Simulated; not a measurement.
**EuRhGe3**

Method: PBE+U (U_eff = 6 eV on Eu 4f), scalar-relativistic; collinear spin; PAW, 420 eV, 8×8×8 k-mesh, Gaussian smearing of 0.05 eV; PAW files: the program's generated set soft_2.

```
Eu Ge Rh
1.0
    -2.23162    2.23162    5.09801
     2.23162   -2.23162    5.09801
     2.23162    2.23162   -5.09801
Eu Ge Rh
1 3 1
Direct
  0.99982 0.99982 0.00000
  0.24519 0.74519 0.50000
  0.74519 0.24519 0.50000
  0.58651 0.58651 0.00000
  0.34910 0.34910 0.00000
```

The chain of runs began from a structure of the Materials Project database, expanded in volume; all values here are this work's own. Such entries can be computed or ordered models and not known phases.

Magnetic state: ferromagnetic, site spin moments Eu 6.91 μB.

The cell is relaxed to zero pressure at this level.

Path: Γ–X–P–N–Γ–M–S | S0–Γ | X–R | G–M, with Γ = (0.000, 0.000, 0.000), X = (0.000, 0.000, 0.500), P = (0.250, 0.250, 0.250), N = (0.000, 0.500, 0.000), M = (0.500, 0.500, -0.500), S = (0.298, 0.702, -0.298), S0 = (-0.298, 0.298, 0.298), R = (-0.096, 0.096, 0.500), G = (0.500, 0.500, -0.096) in reciprocal vectors of the calculation's cell.

Is it a metal or an insulator, and if it has a gap, where are the band edges on this path?

A metal: bands cross the Fermi level.

Bands as a text map, energy in eV from the Fermi level (dashes), each leg drawn with the same width, + spin up, o spin down, # both:
```
  5.57 |##+#o##+++++++++####+++  #### +o  ###+  o+  oo++####+########o#o#####
  5.14 |# +####++++######   ###++#o+## +    +###+ ++#oo#+o+#+++  ++####+o++  
  4.71 |##oo##+oooooooo#+#++++ oo++###oo#     +   oo #++ +##ooo####++++o o   
  4.29 |+++++++####+++++o+o oo#++ ##++##o#ooo#o  ooo##+ o#++#######++ ++# #oo
  3.86 |+# o  #++++#oo  +o+#+++o ##++++#+##o#+ ooo###+o#+#++++++++###o  +###o
  3.43 |   +oo #########o##o   +##+    +#####o#########oo   ###ooo   +o  +###
  3.00 |  #o+##         #++#ooo##           +#####+++ +##      +++###o+oooo+ 
  2.57 |   + +####o      # +###+##o       ooo###+      #+o  ##########o+#+#oo
  2.14 | ###o#    +##oo#########+#+o    oo#######ooooo#+#+           +#######
  1.71 |o#  #        ++   #  +    ##o#####++#    #++++   ##o            ++#++
  1.29 |+                  +       +++##     # #o ##      ++           # #+  
  0.86 |#                  o###    ###        # +#  #     ##            ##   
  0.43 | # #                +# #####         # #  ## #   #             ## #  
  0.00 |--#---------------##o-##o-#-------###---#---#-####------------#-#--##
 -0.43 |  ##             # ###  +#       #       +   ####            o # #   
 -0.86 |######         ## #   #######  +#      ++######o####    #####+#   +  
 -1.29 |   ############ ## +######   ###+++++##oo oo+# #+   ####+++###o   #++
 -1.71 |++##################+++###++++#+#####+#######++##+++#######++++++++##
 -2.14 |#####+o++#############################+++++++##+####+#o##############
 -2.57 |+ ##################### ##+++++     ++###########+++#############+#+ 
 -3.00 |o###+##        #########o###oo          ##########oo  +#######o ##   
 -3.43 |+   ##          +######++   ++###o   o########    ++         +####o  
 -3.86 |  ## ##  o##########ooo###     ########oo    o###          oo##  +###
 -4.29 |###    ##+        # +++++######        ++####++###############oo##   
 -4.71 |   ########o    ##                                  #######++ ++     
 -5.14 |           +####                                                     
 -5.57 |                                                                     
 -6.00 |                                                                     
        Γ      X      P      N      Γ      M      SS       ΓX      RG       M
```

Spin–orbit coupling, which matters for such heavy elements, is left out. The run wasn't fully tested for a lower electronic state. Site moments are of spin, integrated over atomic spheres. No antiparallel order was tried.

Cost: the run behind this (5 atoms in its input, 2 SCF iterations) took 2 min (wall time) on 4 threads of Arm Neoverse V2, with a peak memory of 1.8 GiB. Launch command: `dft run input.yaml --threads 4 --pin off --max-ram 7168MiB --backend cpu --events-out ev --progress --plain --runs-dir out`. The host was shared, and the program was a development build.
